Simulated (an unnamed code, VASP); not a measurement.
# Na27F28 (start site: F_i (8-fold void)): VASP beside the unnamed code, part 2 of 2

Wanted: the spread between two codes on one cell, functional and k mesh. Of the first pair: The structure shown is the start of the unnamed-code relaxation below; VASP solves that cell, so the two are compared at the walk's first step.

VASP 6.6.1 and the unnamed code.

So far: Starting point; the unnamed code: relaxation, HSE06.

### 3. VASP: single point, HSE06, start cell, pair 1

Level of this step: HSE06; plane waves and PAW (Na_pv, F) (VASP).

The same cell, functional and mesh now go to VASP, with its own data sets.

Lines of VASP's logs that name or quote its potential files are left out.

The run reads the wave functions of an earlier VASP run, which isn't shown here.

File INCAR:

```
SYSTEM = Na27F28
PREC = Accurate
ENCUT = 520
EDIFF = 1E-06
NELM = 100
ISMEAR = 0
SIGMA = 0.01
LREAL = Auto
ALGO = Normal
LHFCALC = .TRUE.
AEXX = 0.25
GGA = PE
HFSCREEN = 0.208
LASPH = .TRUE.
NELECT = 386
NBANDS = 231
PRECFOCK = Fast
LORBIT = 11
LWAVE = .FALSE.
LCHARG = .FALSE.
ISIF = 2
```

File POSCAR:

```
Na27F28
1.0
    0.0000000000      6.9412436118      6.9412436118
    6.9412436118      0.0000000000      6.9412436118
    6.9412436118      6.9412436118      0.0000000000
Na F
27 28
Direct
    0.9976229043      0.9970466387      0.0018008300
    0.9976949376      0.9971186719      0.3381238480
    0.0001440664      0.9995678008      0.6676037118
    0.9961822403      0.3344501547      0.0022330292
    0.9976949376      0.3339459223      0.3382679144
    0.9977669708      0.3337298227      0.6650825498
    0.9974068047      0.6706291063      0.0020169296
    0.0010084648      0.6660189814      0.3339459223
    0.9976949376      0.6703409735      0.6650105166
    0.3349543871      0.9956780079      0.0017287968
    0.3343781215      0.9971186719      0.3381238480
    0.3345942211      0.9969025723      0.6647944170
    0.3347382875      0.3345942211      0.0022330292
    0.3324332251      0.3318569595      0.3351704867
    0.3354586196      0.3343060883      0.6623452881
    0.3325052583      0.6674596454      0.9995678008
    0.3324332251      0.6675316786      0.3350264203
    0.3344501547      0.6704130067      0.6649384834
    0.6709892723      0.9970466387      0.0018008300
    0.6665952470      0.0004321992      0.3338018559
    0.6712053719      0.9969746055      0.6647223838
    0.6679638778      0.3318569595      0.9996398340
    0.6681079442      0.3318569595      0.3350264203
    0.6709892723      0.3338738891      0.6649384834
    0.6679638778      0.6673876122      0.9996398340
    0.6665232138      0.6660910146      0.3338738891
    0.6666672802      0.6659469482      0.6682520107
    0.1486044948      0.1484604284      0.2216461611
    0.1685576916      0.1679814260      0.4990460202
    0.1488926276      0.1475960299      0.8159200738
    0.1659644963      0.5020714147      0.1698542892
    0.1660365295      0.5018553151      0.4971011238
    0.1483163620      0.5547276850      0.8162082066
    0.1659644963      0.8293902825      0.1697102228
    0.1684856584      0.8314792453      0.4989739870
    0.1684856584      0.8313351789      0.8358012374
    0.5025036139      0.1653882307      0.1697102228
    0.5027197135      0.1653161975      0.4968129910
    0.5553039506      0.1477400964      0.8157760074
    0.5001985515      0.4996222859      0.1674051604
    0.5025036139      0.5019273483      0.4970290906
    0.5025036139      0.5019273483      0.8331360090
    0.5023595475      0.8293902825      0.1697102228
    0.5039442779      0.8316953449      0.4994782195
    0.5027197135      0.8291741829      0.8330639758
    0.8299665481      0.1653882307      0.1697102228
    0.8319834777      0.1679814260      0.4990460202
    0.8318394113      0.1679814260      0.8358732706
    0.8297504485      0.5019993815      0.1699263224
    0.8322716105      0.5033680123      0.4996222859
    0.8299665481      0.5017832819      0.8332800754
    0.8321995773      0.8317673781      0.1713669865
    0.8323436437      0.8316233117      0.4995502527
    0.8318394113      0.8312631457      0.8358732706
    0.2505314749      0.2500992757      0.9165504563
```

File KPOINTS:

```
Automatic mesh
0
Gamma
1 1 1
0 0 0
```

The projector-augmented-wave data sets are Na_pv and F (PBE family, release 64).

The run is started by

```console
$ export OMP_NUM_THREADS=3
$ mpirun -np 1 vasp_gam
```

Numbers of over 12 decimals in the logs are rounded to 6 here.

The program printed:

```text
[banner, memory and clock lines left out]
running    1 mpi-ranks, on    1 nodes
[...]
Offloading initialized ...    1 GPUs detected
[...]
LDA part: xc-table for (Slater+PW92), standard interpolation
 found WAVECAR, reading the header
 POSCAR, INCAR and KPOINTS ok, starting setup
[...]
reading WAVECAR
 the WAVECAR file was read successfully
 initial charge from wavefunction
 entering main loop
       N       E                     dE             d eps       ncg     rms          rms(c)
DAV:   1    -0.281228891759E+03   -0.28123E+03   -0.55896E+00   492   0.755E+00    0.181E+00
DAV:   2    -0.281229554830E+03   -0.66307E-03   -0.32200E-01   556   0.215E+00    0.115E+00
DAV:   3    -0.281196594131E+03    0.32961E-01   -0.10295E-01   540   0.100E+00    0.689E-01
DAV:   4    -0.281195373249E+03    0.12209E-02   -0.16854E-02   540   0.470E-01    0.484E-01
[...]
DAV:   8    -0.281193183605E+03    0.40315E-04   -0.52045E-05   572   0.335E-02    0.496E-02
DAV:   9    -0.281193176638E+03    0.69672E-05   -0.29338E-05   572   0.210E-02    0.307E-02
DAV:  10    -0.281193175750E+03    0.88750E-06   -0.67517E-06   484   0.134E-02
   1 F= -.28119318E+03 E0= -.28119318E+03  d E =-.706179E-29
```

Hardware: 1 × NVIDIA H100 80GB HBM3 (shared with other runs) with 1 MPI rank × 3 threads of AMD EPYC 7R13 (Zen 3), shared host.

OUTCAR, selected parts (step 3):

```text
  Total       15.8784499     15.7423254     15.7732860     -0.0001828      0.0130619      0.0176377
  in kB       38.0344228     37.7083570     37.7825185     -0.0004379      0.0312879      0.0422484
  external PRESSURE =      37.8417661 kB  Pullay stress =       0.0000000 kB

 POSITION                                       TOTAL-FORCE (eV/Angst)
 -----------------------------------------------------------------------------------
      6.93324      6.93724     13.84549         0.003943      0.003644     -0.010827
      9.26824      9.27224     13.84649        -0.001176     -0.001828     -0.006504
     11.57224      4.63500      6.93924        -0.000241     -0.001583      0.000820
      2.33700      6.93024      9.23624         0.009734     -0.008788     -0.009322
      4.66600      9.27324      9.24324         0.013475     -0.003906      0.002312
      6.93300     11.54224      9.24224         0.003397     -0.012898      0.004242
      4.66900      6.93724     11.57824         0.009321      0.003312     -0.001682
      6.94100      2.32500      4.63000         0.003701     -0.003625     -0.002636
      9.26900     11.54124     11.57824        -0.002995     -0.010846     -0.001117
      6.92324      2.33700      9.23624        -0.007292      0.008924     -0.006938
      9.26824      4.66800      9.24224        -0.001881      0.008514      0.005707
     11.53424      6.93700      9.24224        -0.012297      0.003322      0.005097
      2.33800      2.33900      4.64600         0.006269      0.007406      0.008043
      4.63000      4.63400      4.61100        -0.001660     -0.000773      0.002345
[...]
-----------------------------------------------------------------------------------
    total drift:                                0.004598      0.011195     -0.021719

  FREE ENERGIE OF THE ION-ELECTRON SYSTEM (eV)
  ---------------------------------------------------
  free  energy   TOTEN  =      -281.1931757501 eV

  energy  without entropy=     -281.1931757501  energy(sigma->0) =     -281.19317575

[... 3 further parts left out ...]
[key lines of the parts left out:]
E-fermi :  -1.6517
```

The cell is charged against a uniform background. The k-mesh is coarse for exact exchange; levels may shift by about 0.1 eV on a finer one.

### 4. Comparison

Known differences besides the potentials themselves: exact exchange at q = 0 is treated differently, which shows on coarse meshes; VASP keeps PBE cores, the unnamed code makes them for the functional; fixed occupations in the unnamed code, narrow Gaussian smearing in VASP; the cutoff is 420 eV in the unnamed code and 520 eV in VASP (PREC = Accurate, projectors in real space); VASP takes a coarser grid for exact exchange (PRECFOCK = Fast). Total energies have different zeros and are not compared.

The largest component of a force difference here is 27 meV/Å. The cell carries a charge of -1 e against a uniform background, so its pressure also hangs on how the neutralising background is counted, and in a defect's cell a gap may be the spacing between its levels.

### 5. The unnamed code: relaxation, HSE06

This run makes the geometry at which the two programs are then compared.

The structure compared here is the end of the unnamed-code relaxation.

This is the run of step 2 again, met here at its other cell.

### 6. VASP: single point, HSE06, relaxed atoms in a fixed cell, pair 2

The same cell, functional and mesh now go to VASP, with its own data sets.

The run reads the wave functions of an earlier VASP run, which isn't shown here.

INCAR is that of step 3.

File POSCAR:

```
Na27F28
1.0
    0.0000000000      6.9412436100      6.9412436100
    6.9412436100      0.0000000000      6.9412436100
    6.9412436100      6.9412436100      0.0000000000
Na F
27 28
Direct
    0.9976400000      0.9970200000      0.0018300000
    0.9977200000      0.9971400000      0.3381600000
    0.0001300000      0.9996000000      0.6676000000
    0.9961600000      0.3344000000      0.0022700000
    0.9976200000      0.3339600000      0.3383100000
    0.9977500000      0.3338100000      0.6650400000
    0.9974700000      0.6706300000      0.0019800000
    0.0009800000      0.6660400000      0.3339200000
    0.9977000000      0.6703500000      0.6649700000
    0.3349400000      0.9956300000      0.0017900000
    0.3343700000      0.9971800000      0.3380800000
    0.3346400000      0.9968900000      0.6647500000
    0.3347400000      0.3346100000      0.0022000000
    0.3324600000      0.3318700000      0.3350900000
    0.3354400000      0.3342800000      0.6623900000
    0.3325100000      0.6674300000      0.9996200000
    0.3324800000      0.6674800000      0.3350200000
    0.3344400000      0.6703900000      0.6649000000
    0.6709600000      0.9970600000      0.0018300000
    0.6666500000      0.0004000000      0.3337800000
    0.6712000000      0.9969300000      0.6647800000
    0.6679500000      0.3318700000      0.9996700000
    0.6680900000      0.3319100000      0.3350200000
    0.6710100000      0.3339100000      0.6648900000
    0.6680100000      0.6673900000      0.9996500000
    0.6665400000      0.6661100000      0.3338900000
    0.6667200000      0.6659700000      0.6681600000
    0.1486000000      0.1484900000      0.2216000000
    0.1685100000      0.1680100000      0.4990200000
    0.1488600000      0.1476100000      0.8159000000
    0.1659500000      0.5020300000      0.1698200000
    0.1660400000      0.5019100000      0.4970600000
    0.1482900000      0.5547200000      0.8162100000
    0.1659800000      0.8293100000      0.1697500000
    0.1685400000      0.8314100000      0.4989800000
    0.1685500000      0.8312900000      0.8358000000
    0.5024500000      0.1654100000      0.1697200000
    0.5026400000      0.1653800000      0.4968200000
    0.5552900000      0.1477900000      0.8157400000
    0.5002000000      0.4996400000      0.1674300000
    0.5025100000      0.5019400000      0.4969600000
    0.5025200000      0.5019300000      0.8331900000
    0.5023800000      0.8293900000      0.1696600000
    0.5039200000      0.8316900000      0.4994400000
    0.5026600000      0.8291800000      0.8330700000
    0.8299100000      0.1654300000      0.1697200000
    0.8319700000      0.1679600000      0.4990000000
    0.8318700000      0.1680200000      0.8358400000
    0.8297600000      0.5020300000      0.1698600000
    0.8323000000      0.5033600000      0.4996000000
    0.8299500000      0.5018300000      0.8332800000
    0.8322000000      0.8318000000      0.1713000000
    0.8323500000      0.8316600000      0.4995000000
    0.8318200000      0.8312700000      0.8358800000
    0.2505700000      0.2500500000      0.9165800000
```

KPOINTS is that of step 3.

The program printed:

```text
[... set-up lines as in an earlier step ...]
 entering main loop
       N       E                     dE             d eps       ncg     rms          rms(c)
DAV:   1    -0.281228411390E+03   -0.28123E+03   -0.56028E+00   508   0.756E+00    0.181E+00
DAV:   2    -0.281229867959E+03   -0.14566E-02   -0.33063E-01   548   0.215E+00    0.116E+00
DAV:   3    -0.281196590945E+03    0.33277E-01   -0.10385E-01   540   0.101E+00    0.689E-01
DAV:   4    -0.281195411323E+03    0.11796E-02   -0.17232E-02   540   0.474E-01    0.485E-01
[...]
DAV:   8    -0.281193217898E+03    0.40525E-04   -0.51892E-05   588   0.337E-02    0.496E-02
DAV:   9    -0.281193210843E+03    0.70549E-05   -0.29192E-05   564   0.211E-02    0.307E-02
DAV:  10    -0.281193209955E+03    0.88832E-06   -0.69117E-06   492   0.135E-02
   1 F= -.28119321E+03 E0= -.28119321E+03  d E =-.104505E-46
```

OUTCAR, selected parts (step 6):

```text
  Total       15.8750411     15.7381545     15.7791296      0.0042920      0.0118125      0.0141140
  in kB       38.0262575     37.6983664     37.7965161      0.0102809      0.0282951      0.0338081
  external PRESSURE =      37.8403800 kB  Pullay stress =       0.0000000 kB

 POSITION                                       TOTAL-FORCE (eV/Angst)
 -----------------------------------------------------------------------------------
      6.93326      6.93756     13.84542         0.003230      0.002396     -0.009370
      9.26864      9.27267     13.84681        -0.003115     -0.002884     -0.008346
     11.57244      4.63488      6.93937        -0.000546     -0.000309      0.000576
      2.33691      6.93035      9.23574         0.008255     -0.007715     -0.006288
      4.66639      9.27302      9.24282         0.009828     -0.003975      0.003871
      6.93326     11.54183      9.24268         0.002517     -0.010201      0.003652
      4.66875      6.93743     11.57869         0.009669      0.002285     -0.002928
      6.94097      2.32462      4.62995         0.002299     -0.002242     -0.001623
      9.26878     11.54100     11.57834        -0.002309     -0.009706     -0.001211
      6.92334      2.33732      9.23581        -0.007938      0.007995     -0.006689
      9.26836      4.66764      9.24261        -0.002384      0.008806      0.004242
     11.53385      6.93701      9.24247        -0.009581      0.002290      0.003846
      2.33788      2.33878      4.64612         0.007220      0.007938      0.008743
      4.62953      4.63363      4.61128         0.000720     -0.000156      0.001059
[...]
-----------------------------------------------------------------------------------
    total drift:                                0.002783      0.012062     -0.021232

  FREE ENERGIE OF THE ION-ELECTRON SYSTEM (eV)
  ---------------------------------------------------
  free  energy   TOTEN  =      -281.1932099550 eV

  energy  without entropy=     -281.1932099550  energy(sigma->0) =     -281.19320995

[... 1 part as in an earlier step ...]

[... 2 further parts left out ...]
[key lines of the parts left out:]
E-fermi :  -1.6285
```

The run ends at a pressure of 3.78 GPa, with forces up to 0.014 eV/Å.

### 7. Side by side

Both answers:

| quantity | unnamed code | VASP | difference |
| --- | --- | --- | --- |
| gap on the k mesh (eV) | 6.610 | 6.562 | +0.048 |

A gap on the mesh is an upper bound, since the band edges may lie between its points. The cell carries a charge of -1 e against a uniform background, so its pressure also hangs on how the neutralising background is counted, and in a defect's cell a gap may be the spacing between its levels.

### 8. Results

* r.m.s. force difference (single point, HSE06, start cell, pair 1): 11 meV/Å
* difference in gap on the k mesh (single point, HSE06, relaxed atoms in a fixed cell, pair 2): 0.048 eV

What this shows: The r.m.s. force difference is 11 meV/Å (single point, HSE06, start cell, pair 1), within the 12 meV/Å picked in this series as the mark of a large difference. The data sets hold unlike numbers of valence electrons (440 in the unnamed code and 386 in VASP), so part of the differences may come from the potentials. Such differences can come from data sets, numerical settings and the points named under the comparisons, not from the functional's error against experiment.

[Lines on the potential files, build, host, timing and source positions are cut from VASP's logs without a mark.]

[Logs are printed without paths, hosts, clocks, repeated set-up lines and the standing remarks that a program may print on its own settings, such as how far it seeks lower states.]

[Hosts, paths, dates, database ids (printed as entryN), source tags and the programs' standing remarks are cut or masked in the printed files.]

[VASP runs that did not converge can be left out without a line of their own.]
